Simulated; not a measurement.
# MnRh (P4/mmm): a series of runs

One crystal, MnRh, is run at these levels: PBE; tasks: single point.

Everything below comes from runs of the program. Logs are shortened: lines on timing, memory, paths and dates and some standing lists are left out, and cuts for length are marked.

## (1) The crystal as given

Symmetry: P4/mmm, No. 123, tetragonal system. The conventional cell has a = 2.779 Å, b = 2.779 Å, c = 3.560 Å, α = 90.00°, β = 90.00°, γ = 90.00°. Rh (site symmetry 4/mmm) is surrounded by 8 Mn at 2.65 Å and 4 Rh at 2.78 Å. Mn (site symmetry 4/mmm) has 8 Rh at 2.65 Å and 4 Mn at 2.78 Å as nearest neighbours.

## (2) Single point, PBE, collinear spin, ferromagnetic start, 12.92 Å³/atom (volume scaled by 0.94)

The input, input.yaml:

```yaml
crystal:
  lattice:
    - [2.7222008823, 0.0, 0.0]
    - [0.0, 2.7222008823, 0.0]
    - [0.0, 0.0, 3.487326547]
  atoms:
    - { symbol: Rh, position: [0.5, 0.5, 0.5], spin: 0.6 }
    - { symbol: Mn, position: [0.0, 0.0, 0.0], spin: 4.0 }
kpoints:
  mp_grid: { grid: [10, 10, 8] }
scf:
  occupations: { method: fermi_dirac, width: 0.05 }
hamiltonian:
  xc: pbe
  pseudopotentials: { kind: all_electron, lapw: { basis_error: 0.0005 } }
magnetization:
  spin_polarized: true
output:
  forces: true
  stress: true
  eigenvalues: true
```

Potentials or basis: all-electron LAPW, scalar-relativistic.

On the command line:

```
> dft run input.yaml --threads 2 --pin off --max-ram 6144MiB --backend cpu --events-out ev --progress --plain --runs-dir out
```

What it wrote:

```text
Warning: RAYON_NUM_THREADS=2 ignored (pool sized by the plan → 2); use --threads N
LAPW: plane waves up to 8.989 Å⁻¹, error target 5.0e-4 eV per atom; small_component_spin mean_spin; Mn in spheres of 1.275 Å, 15 of its electrons in bands, Dirac shells []; Rh in spheres of 1.322 Å, 27 of its electrons in bands, Dirac shells [] (how accurate: hamiltonian.pseudopotentials.lapw.basis_error, Limitations)
Engine: dft, x86_64-unknown-linux-gnu
Pseudopotentials: kind: all_electron
Pseudopotential: Rh, LAPW, valence charge 27, lapw/all_electron/scalar/gaussian/Rh, Koelling and Harmon's equation, gaussian nucleus
Pseudopotential: Mn, LAPW, valence charge 15, lapw/all_electron/scalar/gaussian/Mn, Koelling and Harmon's equation, gaussian nucleus
Functional definition: PBE
  parameter kappa = 0.804
  parameter beta = 0.06672455060314922
  exchange = pbe_x(kappa = kappa, mu = beta*pi^2/3)
  correlation = pbe_c(beta = beta)
Crystal: 2 atoms, lattice volume = 25.842 Å³
Basis set: ecut = 307.8731942682182 eV, 309 PW (Γ), exchange–correlation at level 2
Bands: 28, of which v1, the nominal top of the filled ones, is band 21 counted from 1 (20 counted from 0)
Symmetry: 16 space group operations
Space group: P4/mmm (ITA 123), of the structure as read, at distance tolerance 3.0e-5 Å
Magnetic group: BNS 123.339 (UNI 999), of the structure as read, at distance tolerance 3.0e-5 Å
k-points: 105 of 800
Non-local potential: Rh, projectors of the file, none
Non-local potential: Mn, projectors of the file, none
Initial density: superposition of atomic densities (chi_scale 0.1, normalization cell)
Starting moments: Σ|m| = 4.6 μB on 2 of 2 sites
Initial wavefunctions: plane waves of lowest kinetic energy (no species holds an atomic orbital)
Functional: x = pbe(κ = 0.804, μ = 0.2195149727645171), c = pbe(β = 0.06672455060314922)
iter 1 solved again at ethr=7.69e-4 eV; its pass at ethr=1.00e-1 eV (dr2=3.23e-1 eV) is discarded
SCF iter   1: F=—  HF=-161714.880078 eV  |F-HF|=—  |Δ(HF+E_count)|=         —  Δρ=3.38e-2 (↑3.38e-2 ↓3.14e-2)  dr2=3.24e-1  dr2_m=1.91e-1  M=3.234 μB ∫|m|=3.295 μB  β_m=0.30  ethr=7.69e-4  ⟨swp⟩=2.7  Hψ=39358  notcnv=0
Mixer restart at iter 1: flushing history
preconditioner: auto → Kerker (q_TF=auto, 2.958 Å⁻¹)  [metal: Δε(μ)=0.009 eV  Ē_g=9.673 eV  σ=0.050 eV  W_gap=0.04  n_scr=14 (ndim 8)  ℏωp=29.2 eV  f_vac=0.000  D(μ)=2.50/eV (n_scr^D=28)]
spin=Collinear: Kerker preconditioning applied to the charge; magnetization (m = ρ↑ − ρ↓) channel mixes plain (no charge-response kernel on spin).
SCF iter   2: F=—  HF=-161715.261125 eV  |F-HF|=—  |Δ(HF+E_count)|=   3.81e-1  Δρ=2.24e-2 (↑2.24e-2 ↓2.03e-2)  dr2=5.22e-2  dr2_m=9.44e-2  M=3.232 μB ∫|m|=3.302 μB  β_m=0.48  ethr=7.69e-4  ⟨swp⟩=2.2  Hψ=17891  notcnv=0  defer=2
SCF iter   3: F=—  HF=-161715.471541 eV  |F-HF|=—  |Δ(HF+E_count)|=   2.10e-1  Δρ=1.16e-2 (↑1.08e-2 ↓1.16e-2)  dr2=9.37e-2  dr2_m=1.72e-2  M=3.118 μB ∫|m|=3.245 μB  β_m=0.48  ethr=1.24e-4  ⟨swp⟩=2.7  Hψ=18121  notcnv=0
SCF iter   4: F=—  HF=-161715.520397 eV  |F-HF|=—  |Δ(HF+E_count)|=   4.89e-2  Δρ=4.34e-3 (↑4.28e-3 ↓4.34e-3)  dr2=6.49e-3  dr2_m=3.14e-3  M=3.025 μB ∫|m|=3.176 μB  β_m=0.47  ethr=1.24e-4  ⟨swp⟩=2.1  Hψ=16897  notcnv=0
SCF iter   5: F=—  HF=-161715.520797 eV  |F-HF|=—  |Δ(HF+E_count)|=         —  Δρ=2.24e-3 (↑1.15e-3 ↓2.24e-3)  dr2=4.86e-3  dr2_m=1.98e-4  M=3.003 μB ∫|m|=3.170 μB  β_m=0.74  ethr=1.54e-5  ⟨swp⟩=2.0  Hψ=16531  notcnv=0
the basis was enlarged: its passes take 2.7 MiB over the memory plan, 2 of 2 planned eigensolver slots
SCF iter   6: F=—  HF=-161715.521209 eV  |F-HF|=—  |Δ(HF+E_count)|=   4.12e-4  Δρ=8.26e-4 (↑6.14e-4 ↓8.26e-4)  dr2=1.06e-3  dr2_m=1.10e-5  M=3.011 μB ∫|m|=3.171 μB  β_m=0.83  ethr=1.16e-5  ⟨swp⟩=2.0  Hψ=16497  notcnv=0
iter 7 solved again at ethr=4.45e-8 eV; its pass at ethr=2.52e-6 eV (dr2=1.87e-5 eV) is discarded
SCF iter   7: F=—  HF=-161715.521128 eV  |F-HF|=—  |Δ(HF+E_count)|=   8.07e-5  Δρ=1.99e-4 (↑1.99e-4 ↓1.63e-4)  dr2=1.86e-5  dr2_m=4.59e-6  M=3.013 μB ∫|m|=3.172 μB  β_m=0.92  ethr=4.45e-8  ⟨swp⟩=2.0  Hψ=28181  notcnv=0
SCF iter   8: F=—  HF=-161715.521140 eV  |F-HF|=—  |Δ(HF+E_count)|=   1.14e-5  Δρ=1.30e-4 (↑1.30e-4 ↓5.10e-5)  dr2=1.38e-5  dr2_m=8.26e-7  M=3.016 μB ∫|m|=3.176 μB  β_m=0.93  ethr=4.44e-8  ⟨swp⟩=2.0  Hψ=16504  notcnv=0
SCF iter   9: F=—  HF=-161715.521136 eV  |F-HF|=—  |Δ(HF+E_count)|=   3.50e-6  Δρ=1.82e-5 (↑1.82e-5 ↓1.05e-5)  dr2=2.81e-7  dr2_m=1.11e-8  M=3.017 μB ∫|m|=3.176 μB  β_m=0.97  ethr=3.30e-8  ⟨swp⟩=2.0  Hψ=16510  notcnv=0
SCF iter  10: F=—  HF=-161715.521137 eV  |F-HF|=—  |Δ(HF+E_count)|=   3.40e-7  Δρ=4.70e-6 (↑3.36e-6 ↓4.70e-6)  dr2=1.11e-8  dr2_m=2.13e-9  M=3.016 μB ∫|m|=3.176 μB  β_m=0.98  ethr=6.70e-10  ⟨swp⟩=2.0  Hψ=16515  notcnv=0
SCF iter  11: F=-161715.521136 eV  HF=-161715.521137 eV  |F-HF|=5.98e-8  |Δ(HF+E_count)|=   2.02e-8  Δρ=4.12e-6 (↑3.18e-6 ↓4.12e-6)  dr2=2.06e-8  dr2_m=4.85e-10  M=3.016 μB ∫|m|=3.176 μB  ethr=2.65e-11  ⟨swp⟩=2.2  Hψ=16548  notcnv=0
SCF 1 converged in 11 iterations: F = -161715.521136 eV  dr2 = 2.06e-8
Initial density: read from a saved state, or passed on in memory by an earlier SCF of this step, an earlier step, the calling program or the single point that the run made first
Starting moments: Σ|m| = 4.6 μB on 2 of 2 sites; this step starts from the density that it was given
Initial wavefunctions: those read from a saved state, or passed on in memory by an earlier step or the calling program
iter 1 solved again at ethr=4.64e-11 eV; its pass at ethr=2.38e-6 eV (dr2=1.95e-8 eV) is discarded
SCF iter   1: F=—  HF=-161715.521137 eV  |F-HF|=—  |Δ(HF+E_count)|=         —  Δρ=4.11e-6 (↑3.16e-6 ↓4.11e-6)  dr2=1.95e-8  dr2_m=4.85e-10  M=3.016 μB ∫|m|=3.176 μB  ethr=4.64e-11  ⟨swp⟩=4.2  Hψ=39275  notcnv=0  reapply=51
the basis was enlarged: its passes take 2.7 MiB over the memory plan, 2 of 2 planned eigensolver slots
preconditioner: auto → Kerker (q_TF=auto, 2.958 Å⁻¹)  [metal: Δε(μ)=0.005 eV  Ē_g=9.467 eV  σ=0.050 eV  W_gap=0.02  n_scr=14 (ndim 8)  ℏωp=29.2 eV  f_vac=0.000  D(μ)=2.44/eV (n_scr^D=28)]
spin=Collinear: Kerker preconditioning applied to the charge; magnetization (m = ρ↑ − ρ↓) channel mixes plain (no charge-response kernel on spin).
SCF iter   2: F=—  HF=-161715.696905 eV  |F-HF|=—  |Δ(HF+E_count)|=   1.76e-1  Δρ=2.42e-2 (↑2.42e-2 ↓1.86e-2)  dr2=8.36e-1  dr2_m=3.12e-3  M=1.729 μB ∫|m|=1.982 μB  ethr=2.38e-6  ⟨swp⟩=3.7  Hψ=20730  notcnv=0
SCF iter   3: F=—  HF=-161715.477334 eV  |F-HF|=—  |Δ(HF+E_count)|=   2.20e-1  Δρ=1.44e-3 (↑1.44e-3 ↓1.28e-3)  dr2=2.57e-4  dr2_m=3.82e-4  M=1.935 μB ∫|m|=2.174 μB  ethr=2.38e-6  ⟨swp⟩=3.3  Hψ=20294  notcnv=0
iter 4 solved again at ethr=2.52e-9 eV; its pass at ethr=2.38e-6 eV (dr2=1.06e-6 eV) is discarded
SCF iter   4: F=—  HF=-161715.521133 eV  |F-HF|=—  |Δ(HF+E_count)|=   4.38e-2  Δρ=4.70e-5 (↑3.74e-5 ↓4.70e-5)  dr2=1.06e-6  dr2_m=2.47e-7  M=3.015 μB ∫|m|=3.175 μB  ethr=2.52e-9  ⟨swp⟩=3.1  Hψ=32775  notcnv=0
an SCF towards the filling of the open d shells in which the orbitals that avoid the neighbouring atoms hold both spins ahead of the others, with the run's symmetry operations kept, reached no lower state that the run goes on to. This is no proof of a minimum
SCF converged after 11 iterations
Magnetization: 3.0163 μB (22.5082 up, 19.4918 down)
Absolute magnetization: 3.1760 μB (∫|ρ↑−ρ↓|)
Spin contamination: 0.1531 ħ² per cell (⟨S²⟩ above its minimum at these occupations)
Per-site moments (μB) at R_I (Å): [(0.042489167315750365, 1.32248170661274), (2.956735475495867, 1.274738005332539)]
Free energy (F): -161715.521136 eV
Harris-Foulkes:  -161715.521137 eV  (|F-HF|=5.98e-8)
Internal energy: -161715.501102 eV  (E = F + TS)
E sigma→0 (E₀):  -161715.511119 eV
Entropy (-TS):   -0.020034 eV (-10.017 meV/atom)
Fermi energy:    21.748609 eV
--- Per-component energies (eV) ---
  E_band       = -2982.316639
  E_kinetic    = 167553.637377
  E_xc         = -5205.899047
  E_electrostatic = -324063.239432  (all electrons and nuclei)
  E_smearing   = -0.020034  (= −TS)
  E_closure    = 0.000000  (closes the sum)
  E_atoms      = -161698.762906  (free atoms, spherical and without spin; not in F)
  Σ components = -161715.521136   (vs F -161715.521136, Δ=0.00e0)
  Basis errors (estimates in eV, not in F): energy 1.3e-4 per atom: plane waves 1.0e-4 (5.1e-5 summed), levels above the bands 1.5e-85, relativity 2.3e-8, radial functions 2.5e-5, core shells 5.1e-7; eigenvalues (radial functions only) 8.0e-7; not estimated: angular momenta, meshes, grids; target (lapw.basis_error) 5.0e-4; muffin-tin radii Mn 1.275 Å, Rh 1.322 Å
--- Forces (eV/Å), atoms counted from 1 ---
  atom   1  Rh    -0.00000000    -0.00000000     0.00000000
  atom   2  Mn    -0.00000000     0.00000000     0.00000000
  max |Σ_I F_I| component: 2.37e-30 eV/Å
--- Stress (GPa, compression-positive) ---
       12.507245       0.000000       0.000000
        0.000000      12.507245       0.000000
        0.000000       0.000000       8.109525
  P = ⅓ Tr σ = 11.0413 GPa (110.413 kbar)
--- Band table (eV; the first three rows and the last of 210) ---
  k-point 0 ↑: bands = ["-275.0096", "-275.0069", "-274.9875", "-274.9875", "-274.9638", "-58.9878", "-56.9380", "-27.7402", "-27.6498", "-27.6498", "-24.8030", "-24.6441", "-24.6441", "13.4412", "15.8234", "16.1913", "18.9250", "18.9250", "19.5582", "20.2367", "20.9257", "22.0575", "22.4406", "22.4406", "26.0343", "33.8287", "33.8287", "34.5587"]
  k-point 1 ↑: bands = ["-275.0096", "-275.0069", "-274.9875", "-274.9875", "-274.9638", "-58.9873", "-56.9384", "-27.7378", "-27.6488", "-27.6488", "-24.8109", "-24.6451", "-24.6451", "13.6751", "15.9353", "16.2865", "19.0072", "19.0072", "19.4144", "20.2916", "20.8314", "21.9900", "22.2088", "22.2088", "25.1050", "34.3075", "34.3075", "35.5896"]
  k-point 2 ↑: bands = ["-275.0096", "-275.0069", "-274.9875", "-274.9875", "-274.9638", "-58.9862", "-56.9394", "-27.7319", "-27.6466", "-27.6466", "-24.8301", "-24.6476", "-24.6476", "14.3387", "16.2165", "16.5578", "19.0274", "19.2546", "19.2546", "20.4458", "20.5759", "21.6289", "21.6289", "21.8056", "23.2242", "35.6103", "35.6103", "37.5282"]
  k-point 104 ↓: bands = ["-274.9880", "-274.9880", "-274.9848", "-274.9608", "-274.9561", "-56.8007", "-55.7443", "-24.9036", "-24.9036", "-24.6869", "-24.6280", "-24.6280", "-24.6025", "16.7479", "17.6984", "17.6984", "19.9326", "20.6712", "20.6712", "21.0892", "22.7297", "23.6630", "24.6543", "31.0010", "31.0010", "31.5850", "31.5850", "32.2612"]
```

Wall time 82 s (2 threads of Intel Xeon Platinum 8488C (Sapphire Rapids), shared host); peak memory 1.2 GiB.

Results:

| Quantity | Value |
| --- | --- |
| Free energy | -161715.5211 eV |
| Pressure | 11.0 GPa |
| Band gap on the k mesh | none (metal or under the smearing width) |
| Net moment | 3.02 μB per cell |
| Absolute moment | 3.18 μB per cell |
| Site moments | Rh +0.04; Mn +2.96 μB |

## (3) Single point, PBE, collinear spin, ferromagnetic start, 13.20 Å³/atom (volume scaled by 0.96)

Changes to input.yaml since step 2:

```diff
@@ -2,5 +2,5 @@
   lattice:
-    - [2.7222008823, 0.0, 0.0]
-    - [0.0, 2.7222008823, 0.0]
-    - [0.0, 0.0, 3.487326547]
+    - [2.7413719427, 0.0, 0.0]
+    - [0.0, 2.7413719427, 0.0]
+    - [0.0, 0.0, 3.5118859938]
   atoms:
```

Potentials or basis: all-electron LAPW, scalar-relativistic.

On the command line:

```
> dft run input.yaml --threads 2 --pin off --max-ram 6144MiB --backend cpu --events-out ev --progress --plain --runs-dir out
```

Run time: 67 s. Hardware: 2 threads of Intel Xeon Platinum 8488C (Sapphire Rapids), shared host; peak memory 1.2 GiB.

It converged, with:

```
Free energy            : -161715.5520 eV
Pressure               : 7.0 GPa
Band gap on the k mesh : none (metal or under the smearing width)
Net moment             : 3.13 μB per cell
Absolute moment        : 3.30 μB per cell
Site moments           : Rh +0.05; Mn +3.07 μB
```

## (4) Single point, PBE, collinear spin, ferromagnetic start, 13.47 Å³/atom (volume scaled by 0.98)

Changes to input.yaml since step 3:

```diff
@@ -2,5 +2,5 @@
   lattice:
-    - [2.7413719427, 0.0, 0.0]
-    - [0.0, 2.7413719427, 0.0]
-    - [0.0, 0.0, 3.5118859938]
+    - [2.7602785536, 0.0, 0.0]
+    - [0.0, 2.7602785536, 0.0]
+    - [0.0, 0.0, 3.5361066626]
   atoms:
```

On the command line:

```
> dft run input.yaml --threads 2 --pin off --max-ram 6144MiB --backend cpu --events-out ev --progress --plain --runs-dir out
```

It took 84 s on 2 threads of Intel Xeon Platinum 8488C (Sapphire Rapids), shared host; peak memory 1.2 GiB.

The run converged. Its results:

* Free energy: -161715.5696 eV
* Pressure: 3.3 GPa
* Band gap on the k mesh: none (metal or under the smearing width)
* Net moment: 3.24 μB per cell
* Absolute moment: 3.41 μB per cell
* Site moments: Rh +0.05; Mn +3.17 μB

## (5) Single point, PBE, collinear spin, ferromagnetic start, 13.75 Å³/atom

Changes to input.yaml since step 4:

```diff
@@ -2,5 +2,5 @@
   lattice:
-    - [2.7602785536, 0.0, 0.0]
-    - [0.0, 2.7602785536, 0.0]
-    - [0.0, 0.0, 3.5361066626]
+    - [2.7789296501, 0.0, 0.0]
+    - [0.0, 2.7789296501, 0.0]
+    - [0.0, 0.0, 3.56]
   atoms:
```

On the command line:

```
> dft run input.yaml --threads 2 --pin off --max-ram 6144MiB --backend cpu --events-out ev --progress --plain --runs-dir out
```

It took 34 s on 2 threads of Intel Xeon Platinum 8488C (Sapphire Rapids), shared host; peak memory 0.8 GiB.

The run converged. Its results:

| Quantity | Value |
| --- | --- |
| Free energy | -161715.5753 eV |
| Pressure | 0.0 GPa |
| Band gap on the k mesh | none (metal or under the smearing width) |
| Net moment | 3.33 μB per cell |
| Absolute moment | 3.50 μB per cell |
| Site moments | Rh +0.05; Mn +3.26 μB |

## (6) Single point, PBE, collinear spin, ferromagnetic start, 14.02 Å³/atom (volume scaled by 1.02)

Changes to input.yaml since step 5:

```diff
@@ -2,5 +2,5 @@
   lattice:
-    - [2.7789296501, 0.0, 0.0]
-    - [0.0, 2.7789296501, 0.0]
-    - [0.0, 0.0, 3.56]
+    - [2.7973336941, 0.0, 0.0]
+    - [0.0, 2.7973336941, 0.0]
+    - [0.0, 0.0, 3.583576846]
   atoms:
```

Potentials or basis: all-electron LAPW, scalar-relativistic.

On the command line:

```
> dft run input.yaml --threads 2 --pin off --max-ram 6144MiB --backend cpu --events-out ev --progress --plain --runs-dir out
```

It took 35 s on 2 threads of Intel Xeon Platinum 8488C (Sapphire Rapids), shared host; peak memory 0.85 GiB.

The run converged. Its results:

```
Free energy            : -161715.5702 eV
Pressure               : -2.9 GPa
Band gap on the k mesh : none (metal or under the smearing width)
Net moment             : 3.42 μB per cell
Absolute moment        : 3.59 μB per cell
Site moments           : Rh +0.06; Mn +3.34 μB
```

## (7) Single point, PBE, collinear spin, ferromagnetic start, 14.30 Å³/atom (volume scaled by 1.04)

Changes to input.yaml since step 6:

```diff
@@ -2,5 +2,5 @@
   lattice:
-    - [2.7973336941, 0.0, 0.0]
-    - [0.0, 2.7973336941, 0.0]
-    - [0.0, 0.0, 3.583576846]
+    - [2.8154987076, 0.0, 0.0]
+    - [0.0, 2.8154987076, 0.0]
+    - [0.0, 0.0, 3.6068474776]
   atoms:
```

On the command line:

```
> dft run input.yaml --threads 2 --pin off --max-ram 6144MiB --backend cpu --events-out ev --progress --plain --runs-dir out
```

Wall time 36 s (2 threads of Intel Xeon Platinum 8488C (Sapphire Rapids), shared host); peak memory 0.82 GiB.

Results (log left out):

```yaml
Free_energy: -161715.5559 eV
Pressure: -5.3 GPa
Band_gap_on_the_k_mesh: none (metal or under the smearing width)
Net_moment: 3.53 μB per cell
Absolute_moment: 3.69 μB per cell
Site_moments: Rh +0.07; Mn +3.43 μB
```

## (8) Single point, PBE, collinear spin, ferromagnetic start, 14.57 Å³/atom (volume scaled by 1.06)

Changes to input.yaml since step 7:

```diff
@@ -2,5 +2,5 @@
   lattice:
-    - [2.8154987076, 0.0, 0.0]
-    - [0.0, 2.8154987076, 0.0]
-    - [0.0, 0.0, 3.6068474776]
+    - [2.8334323039, 0.0, 0.0]
+    - [0.0, 2.8334323039, 0.0]
+    - [0.0, 0.0, 3.6298216478]
   atoms:
```

On the command line:

```
> dft run input.yaml --threads 2 --pin off --max-ram 6144MiB --backend cpu --events-out ev --progress --plain --runs-dir out
```

Run time: 38 s. Hardware: 2 threads of Intel Xeon Platinum 8488C (Sapphire Rapids), shared host; peak memory 0.82 GiB.

The run converged. Its results:

| Quantity | Value |
| --- | --- |
| Free energy | -161715.5340 eV |
| Pressure | -7.4 GPa |
| Band gap on the k mesh | none (metal or under the smearing width) |
| Net moment | 3.65 μB per cell |
| Absolute moment | 3.79 μB per cell |
| Site moments | Rh +0.09; Mn +3.52 μB |

## (9) For comparison

An earlier run on the cell as given: functional PBE; potentials or basis all-electron LAPW, scalar-relativistic; cutoff 273 eV (chosen from the basis error); basis error allowed 0.001 eV/atom; k mesh 10 × 10 × 8; occupations fermi-dirac, width 0.05 eV; collinear spin, ferromagnetic start; starting moments [0.6, 4.0] μB.

* Pressure: 0.0 GPa
* Band gap on the k mesh: none (metal or under the smearing width)
* Net moment: 3.33 μB per cell
* Absolute moment: 3.50 μB per cell
* Site moments: Rh +0.05; Mn +3.26 μB
